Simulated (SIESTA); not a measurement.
Runs of SIESTA 5.4.2 on DyN. The structure is cubic, space group Fm-3m (No. 225). Conventional cell: a = 4.905 Å, b = 4.905 Å, c = 4.905 Å, α = 90.00°, β = 90.00°, γ = 90.00°. Around Dy (site symmetry m-3m) lie 6 N at 2.45 Å. N (site symmetry m-3m) has 6 Dy at 2.45 Å as nearest neighbours. 

| task | level | potentials or basis | k mesh | energy shift | gap on the mesh (eV) | pressure (GPa) | moment (μB) | V0 of scaled cells (Å³/atom) | B0 (GPa) |
| --- | --- | --- | --- | --- | --- | --- | --- | --- | --- |
| band structure | PBEsol | PseudoDojo 0.4 standard with PseudoDojo 3+ lanthanides (4f in the core) (PBE and PBEsol files), DZP (energy shift 0.002 Ry) | 9 × 9 × 9 | 0.002 Ry | none | (b) | 0.00 | - | - |
| equation of state | PBEsol | PseudoDojo 0.4 standard with PseudoDojo 3+ lanthanides (4f in the core) (PBE and PBEsol files), DZP (energy shift 0.003 Ry; two zetas on semicore shells) | 7 × 7 × 7 | 0.003 Ry | - | - | - | 14.35 | 170 |
| equation of state | PBEsol | PseudoDojo 0.4 standard with PseudoDojo 3+ lanthanides (4f in the core) (PBE and PBEsol files), DZP (energy shift 0.003 Ry; two zetas on semicore shells) | 9 × 9 × 9 | 0.003 Ry | - | - | - | 14.35 | 170 |
| band structure | PBEsol | PseudoDojo 0.4 standard with PseudoDojo 3+ lanthanides (4f in the core) (PBE and PBEsol files), DZP (energy shift 0.003 Ry; two zetas on semicore shells) | 9 × 9 × 9 | 0.003 Ry | none | -4.4 | 0.00 | - | - |
| equation of state | LDA | PseudoDojo 0.4 standard with PseudoDojo 3+ lanthanides (4f in the core) (PBE and LDA files), DZP (energy shift 0.003 Ry; two zetas on semicore shells) | 7 × 7 × 7 | 0.003 Ry | - | - | - | (a) | 179 |
| band structure | LDA | PseudoDojo 0.4 standard with PseudoDojo 3+ lanthanides (4f in the core) (PBE and LDA files), DZP (energy shift 0.003 Ry; two zetas on semicore shells) | 9 × 9 × 9 | 0.003 Ry | none | -8.2 | 0.00 | - | - |
| band structure | BLYP | PseudoDojo 0.4 standard with PseudoDojo 3+ lanthanides (4f in the core) (PBE files), DZP (energy shift 0.003 Ry; two zetas on semicore shells) | 9 × 9 × 9 | 0.003 Ry | 0.12 | 6.2 | 0.00 | - | - |

Alike in all rows: spin collinear, ferromagnetic start; cell as given; smearing fermi-dirac 0.05 eV; grid cutoff 800 Ry.

Question: Estimate the missing entries.

Answer: (a) 14.03; (b) -4.2.

Caveats: the magnetic or orbital state may not be the lowest; the potentials were made for another functional, which shifts forces and pressure; spin-orbit coupling is left out, which moves the levels of the heavy elements; the 4f electrons are frozen in the core as for a trivalent ion, so they carry no moment and show no levels; the basis of atomic orbitals isn't converged, which shifts pressures, moduli and gaps; short orbitals over semicore shells can move pressures by several GPa (some runs); semicore shells carry a single zeta, which can move pressures by several GPa and volumes by a few percent (some runs).

A k mesh can miss the band edges, and the runs leave out spin-orbit coupling on Dy.

A gap of «none» marks a metal or a gap under the smearing width.

Not every run made on this cell is shown here.

Wall time of the runs with 2 atoms in the input: LDA band structure, 1.9 min; PBEsol band structure (2 runs), 1.8 to 2.6 min each; BLYP band structure, 2.7 min; LDA equation of state, 10 min; PBEsol equation of state (2 runs), 10 to 15 min each. They ran on one thread of various AMD EPYC, Arm Neoverse and Intel Xeon processors. This isn't a like-for-like benchmark. The hosts were shared with other jobs.
